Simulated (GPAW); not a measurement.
Crystal: InPd.

```xyz
2
Lattice="3.2719 0.0000 0.0000 0.0000 3.2719 0.0000 0.0000 0.0000 3.2719" Properties=species:S:1:pos:R:3 pbc="T T T"
In    0.0000    0.0000    0.0000
Pd    1.6359    1.6359    1.6359
```

The cell comes from a database or a generator and needn't be the stable form of this composition.

* Program: GPAW 26.7.0
* Task: relaxation of cell and atoms
* Functional: PBEsol
* Dispersion: D3(BJ)+ATM
* Potentials or basis: PAW data sets generated in the run's folder for this functional
* Cutoff: 600 eV
* Basis: pw
* k mesh: 8 × 8 × 8
* Occupations: fermi-dirac, width 0.05 eV
* Spin: no spin polarisation

At the start: pressure -7.2 GPa; volume 17.51 Å³/atom.

How do energy, volume and symmetry change on relaxing?

Over 4 steps the energy falls by 21.3 meV/atom and the volume is 16.61 Å³/atom (-5.2 %); space group Pm-3m (No. 221, to 0.05 Å).

The path:
| step | energy change (eV) | largest force (eV/Å) | pressure (GPa) | volume (Å³) |
| --- | --- | --- | --- | --- |
| 1 | 0.0000 | 0.0000 | -7.15 | 35.03 |
| 2 | -0.0222 | 0.0000 | -5.14 | 34.44 |
| 3 | -0.0423 | 0.0000 | 0.60 | 33.08 |
| 4 | -0.0425 | 0.0000 | -0.04 | 33.22 |

Final structure:
```
CELL_PARAMETERS angstrom
3.21454 0.00000 0.00000
0.00000 3.21454 0.00000
0.00000 0.00000 3.21454
ATOMIC_POSITIONS crystal
In 0.00000 0.00000 0.00000
Pd 0.50000 0.50000 0.50000
```

Caveat: the real-space grid changes only in steps as the cell moves; pairwise dispersion overbinds metals, which lowers pressure and volume.

The GPAW run behind this (2 atoms in its input) needed 68 s (wall time) on one thread of Arm Neoverse V1. The host was shared with other jobs.
